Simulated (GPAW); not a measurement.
# HfC (Fm-3m) in GPAW: further runs

The runs below take HfC through equation of state, band structure, with revTPSS, r2SCAN, SCAN, optPBE-vdW.

All numbers are computed with GPAW 26.7.0; they aren't measurements. Logs are shortened: lines on timing, memory, paths and dates and some standing lists are left out, and cuts for length are marked. The log counts tension as positive stress, the text compression.

## (1) The structure

It takes space group Fm-3m (No. 225, cubic). Conventional cell: a = 4.650 Å, b = 4.650 Å, c = 4.650 Å, α = 90.00°, β = 90.00°, γ = 90.00°. Around Hf (site symmetry m-3m) lie 6 C at 2.33 Å. C (site symmetry m-3m) has 6 Hf at 2.33 Å as nearest neighbours.

## (2) Equation of state, revTPSS

File run.py:

```python
from ase.eos import EquationOfState
from ase.io import Trajectory, read
from ase.units import GPa
from gpaw import GPAW, PW

atoms = read('POSCAR')

traj = Trajectory('eos.traj', 'w')
volumes, energies = [], []
for x in [0.94, 0.96, 0.98, 1.0, 1.02, 1.04, 1.06]:
    a = atoms.copy()
    a.set_cell(atoms.cell * x**(1 / 3), scale_atoms=True)
    calc = GPAW(mode=PW(800),
                xc='MGGA_X_REVTPSS+MGGA_C_REVTPSS',
                kpts={'size': (8, 8, 8), 'gamma': True},
                occupations={'name': 'fermi-dirac', 'width': 0.05},
                nbands=18,
                convergence={'density': 1e-05, 'energy': 1e-05},
                eigensolver='davidson',
                maxiter=150,
                txt=f'eos-{x:.2f}.txt')
    a.calc = calc
    energies.append(a.get_potential_energy(force_consistent=True))
    volumes.append(a.get_volume())
    p = -a.get_stress()[:3].mean() / GPa
    calc.write(f'eos-{x:.2f}.gpw')
    traj.write(a)
    print(f'{x:.2f} {volumes[-1]:10.4f} A^3 {energies[-1]:14.6f} eV {p:9.3f} GPa', flush=True)

v0, e0, B = EquationOfState(volumes, energies, eos='birchmurnaghan').fit()
print(f'V0 = {v0:.4f} A^3, E0 = {e0:.6f} eV, B0 = {B / GPa:.2f} GPa')
```

File POSCAR:

```
HfC
1.0
    0.0000000000      2.3250000000      2.3250000000
    2.3250000000      0.0000000000      2.3250000000
    2.3250000000      2.3250000000      0.0000000000
Hf C
1 1
Direct
    0.5000000000      0.5000000000      0.5000000000
    0.0000000000      0.0000000000      0.0000000000
```

Potentials or basis: GPAW PAW data sets (gpaw-data 1.2.1), pw.

The run is started by

```bash
$ OMP_NUM_THREADS=1 python run.py
```

The program printed:

```text
__  _  _
 | _ |_)|_||  |
 |__||  | ||/\| - 26.7.0

Input parameters:
  mode=PW(ecut=800.0),
  convergence={'density': 1e-05, 'energy': 1e-05},
  eigensolver=Davidson(niter=2),
  kpts=MonkhorstPack(size=(8, 8, 8), gamma=True),
  maxiter=150,
  nbands=18,
  occupations=Occupations(name='fermi-dirac', width=0.05),
  xc=XC(name='MGGA_X_REVTPSS+MGGA_C_REVTPSS')

Diagonalizing LCAO Hamiltonian
Converting LCAO to pw mode

              Hf

       C

Atoms  # Å, Bohr magnetons
|   | symbol |        x |        y |        z |    initial magnetic moments |
|---|--------|----------|----------|----------|-----------------------------|
| 0 |     Hf | 2.277538 | 2.277538 | 2.277538 | ( 0.0000,  0.0000,  0.0000) |
| 1 |      C | 0.000000 | 0.000000 | 0.000000 | ( 0.0000,  0.0000,  0.0000) |

Unit cell  # Å
| periodic |        x |        y |        z |  lengths |    angles |
|----------|----------|----------|----------|----------|-----------|
|      yes | 0.000000 | 2.277538 | 2.277538 | 3.220925 | 60.000000 |
|      yes | 2.277538 | 0.000000 | 2.277538 | 3.220925 | 60.000000 |
|      yes | 2.277538 | 2.277538 | 0.000000 | 3.220925 | 60.000000 |

Number of symmetries: 48
Symmetry operations  # r_c * U_cc + t_c -> r_c
|    | kind |            matrix            |
|----|------|------------------------------|
|  0 |  σ   |  1, 0, 0,  1, 0,-1,  1,-1, 0 |
|  1 |  C2  |  1, 0, 0,  1,-1, 0,  1, 0,-1 |
|  2 |  E   |  1, 0, 0,  0, 1, 0,  0, 0, 1 |
|  3 |  σ   |  1, 0, 0,  0, 0, 1,  0, 1, 0 |
|  4 |  C4  |  1, 0,-1,  1, 0, 0,  1,-1, 0 |
|  5 |  S6  |  1, 0,-1,  1,-1, 0,  1, 0, 0 |
|  6 |  σ   |  1, 0,-1,  0, 1,-1,  0, 0,-1 |
|  7 |  C3  |  1, 0,-1,  0, 0,-1,  0, 1,-1 |
|  8 |  S6  |  1,-1, 0,  1, 0, 0,  1, 0,-1 |
|  9 |  C4  |  1,-1, 0,  1, 0,-1,  1, 0, 0 |
| 10 |  C3  |  1,-1, 0,  0,-1, 1,  0,-1, 0 |
| 11 |  σ   |  1,-1, 0,  0,-1, 0,  0,-1, 1 |
| 12 |  σ   |  0, 1, 0,  1, 0, 0,  0, 0, 1 |
| 13 |  C4  |  0, 1, 0,  0, 1,-1, -1, 1, 0 |
| 14 |  C3  |  0, 1, 0,  0, 0, 1,  1, 0, 0 |
| 15 |  S6  |  0, 1, 0, -1, 1, 0,  0, 1,-1 |
| 16 |  C2  |  0, 1,-1,  1, 0,-1,  0, 0,-1 |
| 17 |  σ   |  0, 1,-1,  0, 1, 0, -1, 1, 0 |
| 18 |  S4  |  0, 1,-1,  0, 0,-1,  1, 0,-1 |
| 19 |  C4  |  0, 1,-1, -1, 1, 0,  0, 1, 0 |
| 20 |  C3  |  0, 0, 1,  1, 0, 0,  0, 1, 0 |
| 21 |  σ   |  0, 0, 1,  0, 1, 0,  1, 0, 0 |
| 22 |  S6  |  0, 0, 1,  0,-1, 1, -1, 0, 1 |
| 23 |  C4  |  0, 0, 1, -1, 0, 1,  0,-1, 1 |
| 24 |  S4  |  0, 0,-1,  1, 0,-1,  0, 1,-1 |
| 25 |  C3  |  0, 0,-1,  0, 1,-1,  1, 0,-1 |
| 26 |  C2  |  0, 0,-1,  0,-1, 0, -1, 0, 0 |
| 27 |  S6  |  0, 0,-1, -1, 0, 0,  0,-1, 0 |
| 28 |  S4  |  0,-1, 1,  1,-1, 0,  0,-1, 0 |
| 29 |  C4  |  0,-1, 1,  0, 0, 1, -1, 0, 1 |
| 30 |  C2  |  0,-1, 1,  0,-1, 0,  1,-1, 0 |
| 31 |  σ   |  0,-1, 1, -1, 0, 1,  0, 0, 1 |
| 32 |  C3  |  0,-1, 0,  1,-1, 0,  0,-1, 1 |
| 33 |  S6  |  0,-1, 0,  0, 0,-1, -1, 0, 0 |
| 34 |  S4  |  0,-1, 0,  0,-1, 1,  1,-1, 0 |
| 35 |  C2  |  0,-1, 0, -1, 0, 0,  0, 0,-1 |
| 36 |  C2  | -1, 1, 0,  0, 1, 0,  0, 1,-1 |
| 37 |  S6  | -1, 1, 0,  0, 1,-1,  0, 1, 0 |
| 38 |  S4  | -1, 1, 0, -1, 0, 1, -1, 0, 0 |
| 39 |  C3  | -1, 1, 0, -1, 0, 0, -1, 0, 1 |
| 40 |  S6  | -1, 0, 1,  0, 0, 1,  0,-1, 1 |
| 41 |  C2  | -1, 0, 1,  0,-1, 1,  0, 0, 1 |
| 42 |  C3  | -1, 0, 1, -1, 1, 0, -1, 0, 0 |
| 43 |  S4  | -1, 0, 1, -1, 0, 0, -1, 1, 0 |
| 44 |  C2  | -1, 0, 0,  0, 0,-1,  0,-1, 0 |
| 45 |  i   | -1, 0, 0,  0,-1, 0,  0, 0,-1 |
| 46 |  σ   | -1, 0, 0, -1, 1, 0, -1, 0, 1 |
| 47 |  C2  | -1, 0, 0, -1, 0, 1, -1, 1, 0 |

BZ-sampling:
  Number of BZ points: 512
  Number of IBZ points: 29

  Monkhorst-Pack size: [8, 8, 8]
  Monkhorst-Pack shift: [0.0625, 0.0625, 0.0625]

K-points  # in reciprocal-cell coordinates
|     |                                coordinates |     weight |
|-----|--------------------------------------------|------------|
|   0 | (  0.00000000,   0.00000000,   0.00000000) | 0.00195312 |
|   1 | (  0.12500000,   0.12500000,   0.00000000) | 0.01171875 |
|   2 | (  0.12500000,   0.12500000,   0.12500000) | 0.01562500 |
|   3 | (  0.25000000,   0.12500000,   0.12500000) | 0.02343750 |
|   4 | (  0.25000000,   0.25000000,   0.00000000) | 0.01171875 |
|   5 | (  0.25000000,   0.25000000,   0.12500000) | 0.04687500 |
|   6 | (  0.25000000,   0.25000000,   0.25000000) | 0.01562500 |
|   7 | (  0.37500000,   0.25000000,  -0.37500000) | 0.04687500 |
|   8 | (  0.37500000,   0.25000000,   0.12500000) | 0.04687500 |
|   9 | (  0.37500000,   0.25000000,   0.25000000) | 0.04687500 |
| ... |                                            |            |
|  28 | (  0.50000000,   0.50000000,   0.50000000) | 0.00781250 |

Plane wave coefficients: 1243
Cutoff: 800.0 eV

Spin-components: 1 (collinear spins)
Bands:           18
Projectors:      11
Spin-degeneracy: 2
Datatype:        complex128

Parallelization:
  kpt:    1
  domain: 1
  band:   1

Density:
  Valence electrons: 16.0
  Components: 1
  Grid points: [24 24 24]
  Charge: 0.0  # |e|

Potential:
  Grid points: [24 24 24]

species:
  Hf:
    name:    Hafnium
    Z:       72.0
    valence: 12
    core:    60
    charge:  0.0  # [|e|]
    compensation charges:
      type: gauss
      rc: 0.41  # [Å]
      lmax: 2
    cutoffs:
      filter: 2.36  # [Å]
      core: 4.02  # [Å]
    projectors
    | kind |    occ | energy [eV] | rcut [Å] |
    |------|--------|-------------|----------|
    |   5s |  2.000 |     -66.831 |    1.397 |
    |   6s |  2.000 |      -5.097 |    1.397 |
    |   5p |  6.000 |     -35.599 |    1.307 |
    |   6p |  0.000 |      -1.401 |    1.307 |
    |   5d |  2.000 |      -2.699 |    1.334 |
    |    d |        |      24.513 |    1.334 |

    Using partial waves for Hf as LCAO basis

  C:
    name:    Carbon
    Z:       6.0
    valence: 4
    core:    2
    charge:  0.0  # [|e|]
    compensation charges:
      type: gauss
      rc: 0.20  # [Å]
      lmax: 2
    cutoffs:
      filter: 1.14  # [Å]
      core: 1.14  # [Å]
    projectors
    | kind |    occ | energy [eV] | rcut [Å] |
    |------|--------|-------------|----------|
    |   2s |  2.000 |     -13.751 |    0.635 |
    |   2p |  2.000 |      -5.284 |    0.635 |
    |    s |        |      13.461 |    0.635 |
    |    p |        |      21.927 |    0.635 |
    |    d |        |       0.000 |    0.635 |

    Using partial waves for C as LCAO basis

Reference energy: -410913.743391  # eV

eigensolver:
  Davidson
  Converge bands: occupied
  niter=2

density mixing:
  MSR1-Mixer
  Pratt-step length: 0.05
  Maximum mixing coefficient: 0.75
  Old densities: 10
  SVD Regularization: 0.005
  Good broyden scale: 1.0
  Trust region scale: 1.0
  Backstep threshold: 4.0
  History deletion threshold: 6.0
  Fourier metric: weight=20.0, sigma=0.015

occupation numbers:
  Fermi-Dirac:
    width: 0.0500  # eV

poisson solver:
  ecut: 6400.0  # eV

xc functional:
  name: MGGA_X_REVTPSS+MGGA_C_REVTPSS with 2 nearest neighbor stencil

convergence criteria:
- Maximum integral of absolute [dens]ity change: 1e-05 electrons / valence electron
- Maximum [total energy] change in last 3 cyles: 1e-05 eV / valence electron
- Maximum integral of absolute [eigenst]ate change: 4e-08 eV^2 / valence electron
maximum number of iterations: 150

SCF iterations
|iter     | |      energy | eigst |  dens |
|---------|-|-------------|-------|-------|
|iter:   1| |  127.874963 | +2.22 |       |
|iter:   2| |   27.615861 | +0.63 | -0.87 |
|iter:   3| |   27.353056 | -1.19 | -0.78 |
|iter:   4| |   28.409445 | -2.12 | -0.82 |
|iter:   5| |   29.075306 | -1.96 | -0.97 |
|iter:   6| |   29.107690 | -1.93 | -1.28 |
|iter:   7| |   28.979539 | -2.45 | -1.44 |
|iter:   8| |   28.720717 | -2.46 | -1.37 |
|iter:   9| |   28.974205 | -2.78 | -1.21 |
|iter:  10| |   29.000812 | -3.32 | -1.38 |
|iter:  11| |   29.053632 | -3.39 | -1.47 |
|iter:  12| |   29.121149 | -2.64 | -1.59 |
|iter:  13| |   29.117669 | -3.56 | -2.43 |
|iter:  14| |   29.117847 | -4.67 | -2.82 |
|iter:  15| |   29.117840 | -5.93 | -3.64 |
|iter:  16| |   29.117839c| -7.14 | -4.05 |
|iter:  17| |   29.117839c| -8.78c| -5.00 |
|iter:  18| |   29.117839c| -9.68c| -5.49c|

Converged in 18 steps
Energy contributions relative to reference atoms: (reference = -410913.743391)

Energy contributions:
  Kinetic:          29.668917
  Coulomb:         -28.732950
  Zero:             -0.271356
  External:          0.000000
  Xc:               28.454592
  Entropy:          -0.002727
  Spinorbit:         0.000000
  ----------------------------
  Free energy:      29.116476
  Extrapolated:     29.117839

dipole moment: (-9.056463, -9.056463, -9.056463)  # |e|*Ang

Fermi level: 11.656
Eigenvalues  # (at kpt = [0.000, 0.000, 0.000])
| band index |      eig [eV] | occ [0-2] |
|------------|---------------|-----------|
|          0 |       -49.334 |     2.000 |
|          1 |       -17.862 |     2.000 |
|          2 |       -17.862 |     2.000 |
|          3 |       -17.862 |     2.000 |
|          4 |        -1.132 |     2.000 |
|          5 |        12.805 |     0.000 |
|          6 |        12.805 |     0.000 |
|          7 |        12.805 |     0.000 |
|          8 |        13.101 |     0.000 |
|          9 |        13.101 |     0.000 |
|         10 |        13.101 |     0.000 |
|         11 |        15.422 |     0.000 |
|         12 |        15.422 |     0.000 |
|        ... |               |           |
|         17 |        39.464 |     0.000 |

No gap
No difference between direct/indirect transitions

Stress tensor  # eV/Ang^3
|         x |         y |         z |
|-----------|-----------|-----------|
| -0.089996 |  0.000000 |  0.000000 |
|  0.000000 | -0.089996 | -0.000000 |
|  0.000000 | -0.000000 | -0.089996 |

# Writing to eos-0.94.gpw (mode='')
```

Run time: 3.1 min. Hardware: 1 thread of AMD EPYC 9R45 (Zen 5), shared host; peak memory 0.86 GiB.

Results:

* Equilibrium volume: 12.46 Å³/atom (rough: see the caveat)
* Bulk modulus: 248 GPa (rough)

Energy against volume, from the lowest point:
```tsv
volume (Å³/atom)	energy (meV/atom)
11.814	27.51
12.065	9.44
12.317	0.55
12.568	0.00
12.819	6.96
13.071	20.69
13.322	40.58
```

Caveat: the PAW data sets were made with another functional, which shifts forces and pressure a little.

## (3) Equation of state, r2SCAN

Edit run.py of step 2 so:

```diff
@@ -1,3 +1,4 @@
 from ase.eos import EquationOfState
-from ase.io import Trajectory, read
+from ase.io import Trajectory
+from ase.spacegroup import crystal
 from ase.units import GPa
@@ -5,3 +6,10 @@
 
-atoms = read('POSCAR')
+# Hf 4b
+# C 4a
+atoms = crystal(['Hf', 'C'],
+                basis=[[0.5, 0.0, 0.0],
+                       [0.0, 0.0, 0.0]],
+                spacegroup=225, setting=1,  # Fm-3m
+                cellpar=[4.65, 4.65, 4.65, 90.0, 90.0, 90.0],
+                primitive_cell=True)
 
@@ -13,3 +21,3 @@
     calc = GPAW(mode=PW(800),
-                xc='MGGA_X_REVTPSS+MGGA_C_REVTPSS',
+                xc='MGGA_X_R2SCAN+MGGA_C_R2SCAN',
                 kpts={'size': (8, 8, 8), 'gamma': True},
@@ -18,3 +26,2 @@
                 convergence={'density': 1e-05, 'energy': 1e-05},
-                eigensolver='davidson',
                 maxiter=150,
```

Potentials or basis: GPAW PAW data sets (gpaw-data 1.2.1), pw.

The run is started by

```bash
$ OMP_NUM_THREADS=1 python run.py
```

It took 2 min on 1 thread of AMD EPYC 9R45 (Zen 5), shared host; peak memory 0.88 GiB.

It converged, with:

- Equilibrium volume: 12.56 Å³/atom (rough: see the caveat)
- Bulk modulus: 249 GPa (rough)

Energy against volume, from the lowest point:
```tsv
volume (Å³/atom)	energy (meV/atom)
11.814	38.53
12.065	16.46
12.317	3.90
12.568	0.00
12.819	3.91
13.071	14.89
13.322	32.28
```

Caveat: the PAW data sets were made with another functional, which shifts forces and pressure a little.

## (4) Band structure, SCAN, spin-orbit coupling, no magnetisation

File run.py:

```python
import numpy as np
from ase.dft.bandgap import bandgap
from ase.io import read, write
from ase.units import GPa
from gpaw import GPAW, PW
from gpaw.spinorbit import soc_eigenstates

atoms = read('HfC.cif')

calc = GPAW(mode=PW(800),
            xc='MGGA_X_SCAN+MGGA_C_SCAN',
            kpts={'size': (8, 8, 8), 'gamma': True},
            occupations={'name': 'fermi-dirac', 'width': 0.05},
            nbands=18,
            convergence={'density': 1e-05, 'energy': 1e-05},
            maxiter=150,
            txt='gpaw.txt')
atoms.calc = calc
energy = atoms.get_potential_energy()
forces = atoms.get_forces()
stress = atoms.get_stress()
calc.write('gs.gpw')
write('result.traj', atoms)
print(f'Energy: {energy:.6f} eV')
print('Forces (eV/A):')
print(forces.round(4))
print('Stress (GPa):', (stress / GPa).round(3))
print('Fermi level:', round(calc.get_fermi_level(), 4), 'eV')
print(f'Gap: {bandgap(calc)[0]:.4f} eV, direct: {bandgap(calc, direct=True)[0]:.4f} eV')

path = atoms.cell.bandpath('GXWKGLUWLK,UX', npoints=80, eps=1e-4)
bs_calc = calc.fixed_density(kpts=path, symmetry='off', nbands=27,
                             convergence={'bands': 'CBM+6.0', 'eigenstates': 1e-6}, txt='bands.txt')
bs = bs_calc.band_structure()
bs.write('bs.json')
print(f'Gap on the path: {bandgap(bs_calc)[0]:.4f} eV')

soc = soc_eigenstates(bs_calc, theta=54.7, phi=45, ignore_xc_potential=True)
np.savetxt('soc_bands.dat', soc.eigenvalues(), fmt='%.4f')
mesh = soc_eigenstates('gs.gpw', theta=54.7, phi=45, ignore_xc_potential=True)
np.savetxt('soc_mesh.dat', mesh.eigenvalues(), fmt='%.4f')
print('Fermi level with spin-orbit coupling:', round(mesh.fermi_level, 4), 'eV')
```

File HfC.cif:

```cif
data_HfC
_cell_length_a 3.28804653
_cell_length_b 3.28804653
_cell_length_c 3.28804653
_cell_angle_alpha 60.00000000
_cell_angle_beta 60.00000000
_cell_angle_gamma 60.00000000
_space_group_name_H-M_alt 'P1'
_space_group_name_Hall 'P 1'
_space_group_IT_number 1
loop_
_space_group_symop_operation_xyz
'x,y,z'
loop_
_atom_site_label
_atom_site_type_symbol
_atom_site_symmetry_multiplicity
_atom_site_Wyckoff_symbol
_atom_site_fract_x
_atom_site_fract_y
_atom_site_fract_z
_atom_site_occupancy
Hf1 Hf 1 a 0.5000000000 0.5000000000 0.5000000000 1
C1 C 1 a 0.0000000000 0.0000000000 0.0000000000 1
```

The run is started by

```bash
$ OMP_NUM_THREADS=1 python run.py
```

It took 43 s on 1 thread of AMD EPYC 9R45 (Zen 5), shared host; peak memory 0.41 GiB.

It converged, with:

```
Free energy             : -52.6651 eV
Pressure                : -4.5 GPa
Band gap along the path : none (metal or under the smearing width)
```

Levels at the corners of the path, in eV from the Fermi level:
```csv
point,band 14,band 15,band 16,band 17,band 18,band 19
Γ,1.16,1.16,1.16,1.45,1.45,1.45
X,-1.67,-0.23,-0.23,0.19,0.19,5.34
W,-3.10,-2.41,-2.41,3.91,3.91,3.97
K,-2.76,-1.70,-1.70,1.77,1.77,5.98
Γ,1.16,1.16,1.16,1.45,1.45,1.45
L,-3.21,-3.13,-3.13,5.51,5.51,5.53
U,-2.76,-1.70,-1.70,1.77,1.77,5.98
W,-3.10,-2.41,-2.41,3.91,3.91,3.97
L,-3.21,-3.13,-3.13,5.51,5.51,5.53
K,-2.76,-1.70,-1.70,1.77,1.77,5.98
U,-2.76,-1.70,-1.70,1.77,1.77,5.98
X,-1.67,-0.23,-0.23,0.19,0.19,5.34
```

Caveat: spin-orbit coupling was added after a scalar SCF, so levels and gaps hold it while energy, forces, pressure and moments don't; this program's spin-orbit splittings come out too wide for heavy elements; the PAW data sets were made with another functional, which shifts forces and pressure a little.

## (5) Equation of state, optPBE-vdW

File run.py:

```python
from ase.eos import EquationOfState
from ase.io import Trajectory, read
from ase.units import GPa
from gpaw import GPAW, PW

atoms = read('HfC.cif')

traj = Trajectory('eos.traj', 'w')
volumes, energies = [], []
for x in [0.94, 0.96, 0.98, 1.0, 1.02, 1.04, 1.06]:
    a = atoms.copy()
    a.set_cell(atoms.cell * x**(1 / 3), scale_atoms=True)
    calc = GPAW(mode=PW(800),
                xc={'name': 'optPBE-vdW', 'backend': 'libvdwxc'},
                kpts={'size': (8, 8, 8), 'gamma': True},
                occupations={'name': 'fermi-dirac', 'width': 0.05},
                nbands=18,
                convergence={'density': 1e-05, 'energy': 1e-05},
                maxiter=150,
                txt=f'eos-{x:.2f}.txt')
    a.calc = calc
    energies.append(a.get_potential_energy(force_consistent=True))
    volumes.append(a.get_volume())
    calc.write(f'eos-{x:.2f}.gpw')
    traj.write(a)
    print(f'{x:.2f} {volumes[-1]:10.4f} A^3 {energies[-1]:14.6f} eV', flush=True)

v0, e0, B = EquationOfState(volumes, energies, eos='birchmurnaghan').fit()
print(f'V0 = {v0:.4f} A^3, E0 = {e0:.6f} eV, B0 = {B / GPa:.2f} GPa')
```

HfC.cif is that of step 4.

The run is started by

```bash
$ OMP_NUM_THREADS=1 python run.py
```

It took 43 s on 1 thread of AMD EPYC 9R45 (Zen 5), shared host; peak memory 0.32 GiB.

The run converged. Its results:

- Equilibrium volume: 12.82 Å³/atom
- Bulk modulus: 234 GPa
- Pressure derivative of the bulk modulus: 3.9

Energy against volume, from the lowest point:
```
volume (Å³/atom)  energy (meV/atom)
          11.814              66.14
          12.065              35.99
          12.317              15.50
          12.568               3.76
          12.819               0.00
          13.071               3.43
          13.322              13.43
```

Caveat: the PAW data sets were made with another functional, which shifts forces and pressure a little. Zero-point motion and thermal expansion aren't in these numbers.
